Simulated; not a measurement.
Input for the program (plane-wave DFT, PAW):

```yaml
crystal:
  lattice:
    - [2.9120447589, 1.6812698254, 2.4743542456]
    - [-2.9120447589, 1.6812698254, 2.4743542456]
    - [0.0, -3.3625396508, 2.4743542456]
  atoms:
    - { symbol: Sc, position: [0.0209597685, 0.0209597685, 0.0209597685] }
    - { symbol: F, position: [0.5034456455, 0.2569546206, 0.7186399654] }
    - { symbol: F, position: [0.7186399654, 0.5034456455, 0.2569546206] }
    - { symbol: F, position: [0.2569546206, 0.7186399654, 0.5034456455] }
basis:
  ecutwfc: 420
kpoints:
  mp_grid: { grid: [9, 9, 9] }
hamiltonian:
  xc: pbe
scf:
  occupations: { method: gaussian, width: 0.02 }
output:
  forces: true
  stress: true
  eigenvalues: true
```

Command:
```bash
dft run input.yaml --threads 1 --pin off --max-ram 1331MiB --backend cpu --events-out ev --progress --plain --runs-dir out
```

Theory: DFT PBE, scalar-relativistic, plane waves, PAW.

Part of what the program printed, abridged (iterations and final results):

```
SCF iter   1: F=—  HF=-4561.371361 eV  |F-HF|=—  |Δ(HF+E_count)|=         —  Δρ=7.03e-3  dr2=6.02e-2  ethr=1.77e-3  ⟨swp⟩=5.4  Hψ=9664  notcnv=0
SCF iter   2: F=—  HF=-4561.369333 eV  |F-HF|=—  |Δ(HF+E_count)|=   2.03e-3  Δρ=7.04e-3  dr2=2.73e-2  ethr=1.88e-4  ⟨swp⟩=2.0  Hψ=4000  notcnv=0
SCF iter   3: F=—  HF=-4561.365587 eV  |F-HF|=—  |Δ(HF+E_count)|=   3.75e-3  Δρ=1.44e-3  dr2=2.43e-3  ethr=8.52e-5  ⟨swp⟩=2.0  Hψ=4087  notcnv=0
SCF iter   4: F=—  HF=-4561.365669 eV  |F-HF|=—  |Δ(HF+E_count)|=   8.24e-5  Δρ=4.10e-4  dr2=2.55e-4  ethr=7.61e-6  ⟨swp⟩=2.0  Hψ=4125  notcnv=0
SCF iter   5: F=—  HF=-4561.365740 eV  |F-HF|=—  |Δ(HF+E_count)|=   7.15e-5  Δρ=1.42e-4  dr2=1.60e-5  ethr=7.97e-7  ⟨swp⟩=2.0  Hψ=3456  notcnv=0
SCF iter   6: F=—  HF=-4561.365811 eV  |F-HF|=—  |Δ(HF+E_count)|=   7.04e-5  Δρ=3.19e-5  dr2=8.74e-7  ethr=5.01e-8  ⟨swp⟩=2.0  Hψ=3500  notcnv=0
SCF iter   7: F=-4561.365812 eV  HF=-4561.365812 eV  |F-HF|=4.62e-8  |Δ(HF+E_count)|=   1.48e-6  Δρ=7.34e-6  dr2=3.93e-8  ethr=3.13e-10  ⟨swp⟩=5.0  Hψ=10399  notcnv=0
SCF 1 converged in 7 iterations: F = -4561.365812 eV  dr2 = 3.93e-8
SCF converged after 7 iterations
Free energy (F): -4561.365812 eV
Harris-Foulkes:  -4561.365812 eV  (|F-HF|=4.62e-8)
Internal energy: -4561.365812 eV  (E = F + TS)
E sigma→0 (E₀):  -4561.365812 eV
Fermi energy:    2.243990 eV
--- Per-component energies (eV) ---
  E_band       = -381.872060
  E_kinetic    = 861.659777
  E_local      = -2842.401858  (includes V_loc(G=0)·N_el)
  E_nonlocal   = 296.665392
  E_hartree    = 1019.736749
  E_xc         = -339.546068
  E_vxc        = -430.067320  (∫ρ·V_xc dr)
  E_paw        = -1551.771507  (= ΣΔE_a)
  E_vpaw       = -307.210472  (= ΣTr[D̂ρ^β])
  E_aug_tail   = 0.006105  (compensation charges beyond the density's cutoff)
  E_ewald      = -2005.714402
  E_smearing   =  0.000000  (= −TS)
--- Forces (eV/Å), atoms counted from 1 ---
  atom   1  Sc     0.00000000     0.00000000     0.11444494
  atom   2  F      1.43456936    -3.22258906    -0.03813884
  atom   3  F      2.07355931     2.85366804    -0.03813884
  atom   4  F     -3.50812867     0.36892101    -0.03813884
--- Stress (GPa, compression-positive) ---
      -22.959132      -0.000001       0.000000
        0.000001     -22.959132       0.000000
        0.000000       0.000000      -8.887533
  P = ⅓ Tr σ = -18.2686 GPa (-182.686 kbar)
--- Band table (eV; the first three rows and the last of 125) ---
  k-point 0: bands = ["-49.7405", "-28.2278", "-28.1453", "-28.1453", "-19.0304", "-18.2112", "-18.2112", "-1.3110", "-0.9210", "-0.9210", "-0.4074", "-0.4074", "0.0983", "0.9076", "0.9076", "1.1567", "3.2056", "3.3239", "3.3239", "3.7730"]
  k-point 1: bands = ["-49.7404", "-28.2283", "-28.1465", "-28.1448", "-19.0167", "-18.2484", "-18.1872", "-1.3201", "-0.9288", "-0.8822", "-0.4909", "-0.3442", "0.1208", "0.8070", "0.9428", "1.1342", "3.2022", "3.3053", "3.3160", "3.7418"]
  k-point 2: bands = ["-49.7403", "-28.2295", "-28.1487", "-28.1442", "-18.9796", "-18.2985", "-18.1727", "-1.3330", "-0.9071", "-0.8333", "-0.5759", "-0.3246", "0.1861", "0.6542", "0.9471", "1.0849", "3.1893", "3.2660", "3.3051", "3.7361"]
  k-point 124: bands = ["-49.7391", "-28.2386", "-28.1535", "-28.1529", "-18.6872", "-18.3890", "-18.3587", "-1.3638", "-1.2377", "-1.0950", "-1.0161", "0.2317", "0.5469", "0.6050", "0.9462", "1.0392", "3.2665", "3.3714", "3.3877", "3.6611"]
```

Self-consistency was reached.

The PBE single point behind this (4 atoms in its input) needed 29 s on one thread (processor not recorded). The program was a development build.
